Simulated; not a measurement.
Set up this calculation, as the native input.

```
Task                : single point
Functional          : PBEsol
Potentials or basis : built-in PAW
Cutoff              : 420 eV (not typed: the program's choice for these potentials)
k mesh              : 11 × 11 × 6
Occupations         : fermi-dirac, width 0.05 eV
Spin                : no spin polarisation
```

Crystal: Cr.

```
Cr
1.0
     2.71400    0.00000    0.00000
    -1.35700    2.35039    0.00000
     0.00000    0.00000    4.41000
Cr
2
Cartesian
  1.3570 0.7835 3.3075
  0.0000 1.5669 1.1025
```

This isn't the form of Cr at room conditions, which is bcc.

One way to write it, as run:

input.yaml

```yaml
crystal:
  lattice:
    - [2.714, 0.0, 0.0]
    - [-1.357, 2.3503929459, 0.0]
    - [0.0, 0.0, 4.41]
  atoms:
    - { symbol: Cr, position: [0.6666666667, 0.3333333333, 0.75] }
    - { symbol: Cr, position: [0.3333333333, 0.6666666667, 0.25] }
hamiltonian:
  xc: pbesol
  pseudopotentials: { kind: paw }
kpoints:
  mp_grid: { grid: [11, 11, 6] }
scf:
  occupations: { method: fermi_dirac, width: 0.05 }
output:
  forces: true
  stress: true
  eigenvalues: true
```

Potentials or basis: built-in PAW.

Launch:

```console
$ dft run input.yaml --threads 2 --pin off --max-ram 5632MiB --backend cpu --events-out ev --progress --plain --runs-dir out
```

It gave:

* Pressure: -34.1 GPa
* Band gap on the k mesh: none (metal or under the smearing width)

Caveat: the pressure on the cell as given is tens of GPa; the run has no spin polarisation; the PAW data sets come from PBE, with cores solved anew for the run's functional, which leaves a small shift of forces and pressure.

Wall time 1.1 s on 2 threads of Intel(R) Xeon(R) Platinum 8259CL CPU @ 2.50GHz (Skylake/Cascade Lake) (shared host), peak memory 0.38 GiB.
